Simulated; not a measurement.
**Two runs on LaCo$_{2}$As$_{2}$**

The cell is a measured one (Crystallography Open Database entry 4002066); the temperature and pressure of the measurement aren't taken into account, and nothing was relaxed.

First run: DFT, PBE, PAW with the program's default frozen-core files, scalar-relativistic.

Command: `dft run input.yaml --threads 2 --pin off --max-ram 10240MiB --backend cpu --events-out ev --progress --plain --runs-dir out` The run took 98 s on 2 threads of Intel(R) Xeon(R) 6975P-C (Granite Rapids) (shared host), peak memory 1.3 GiB.

```yaml
crystal:
  lattice:
    - [-2.0222, 2.0222, 5.26]
    - [2.0222, -2.0222, 5.26]
    - [2.0222, 2.0222, -5.26]
  atoms:
    - { symbol: La, position: [0.0, 0.0, 0.0] }
    - { symbol: Co, position: [0.75, 0.25, 0.5], spin: 2.0 }
    - { symbol: Co, position: [0.25, 0.75, 0.5], spin: 2.0 }
    - { symbol: As, position: [0.36199, 0.36199, 0.0] }
    - { symbol: As, position: [0.63801, 0.63801, 0.0] }
magnetization:
  spin_polarized: true
kpoints:
  mp_grid: { grid: [12, 12, 12] }
  band_path:
    path:
      - [0.0, 0.0, 0.0]
      - [0.0, 0.0, 0.5]
      - [0.25, 0.25, 0.25]
      - [0.0, 0.5, 0.0]
      - [0.0, 0.0, 0.0]
      - [0.5, 0.5, -0.5]
      - [0.2869501948, 0.7130498052, -0.2869501948]
      - [-0.2869501948, 0.2869501948, 0.2869501948]
      - [0.0, 0.0, 0.0]
    npoints: 14
scf:
  occupations: { method: fermi_dirac, width: 0.08 }
hamiltonian:
  xc: pbe
  pseudopotentials: { kind: paw }
output:
  forces: true
  stress: true
  eigenvalues: true
  efg: { contact_densities: true }
  populations: true
  bader: true
  dos: { projected: true, de: 0.2, e_range: [-14, 8] }
  write_density: true
  write_potential: true
  elf: true
  volumetric_format: npy
```

Result: converged; pressure 1.33 GPa; largest force 0.081 eV/Å; moment 1.63 μB; 15 SCF iterations.

No spin–orbit coupling, which matters for the heavy atoms here.

The input is then changed:

```diff
@@ -30,5 +30,6 @@
 hamiltonian:
   xc: pbe
-  pseudopotentials: { kind: paw }
+  pseudopotentials: { kind: paw, source: jth }
+  hubbard: { sites: [{ species: La, l: f, u_eff: 1.0 }], double_counting: amf }
 output:
   forces: true
@@ -37,9 +38,3 @@
   efg: { contact_densities: true }
   populations: true
-  bader: true
-  dos: { projected: true, de: 0.2, e_range: [-14, 8] }
-  write_density: true
-  write_potential: true
-  elf: true
-  volumetric_format: npy
```

(1) What does the second run give?

Results:

(1) It converged; pressure 1.56 GPa; largest force 0.078 eV/Å; moment 1.63 μB; 16 SCF iterations.
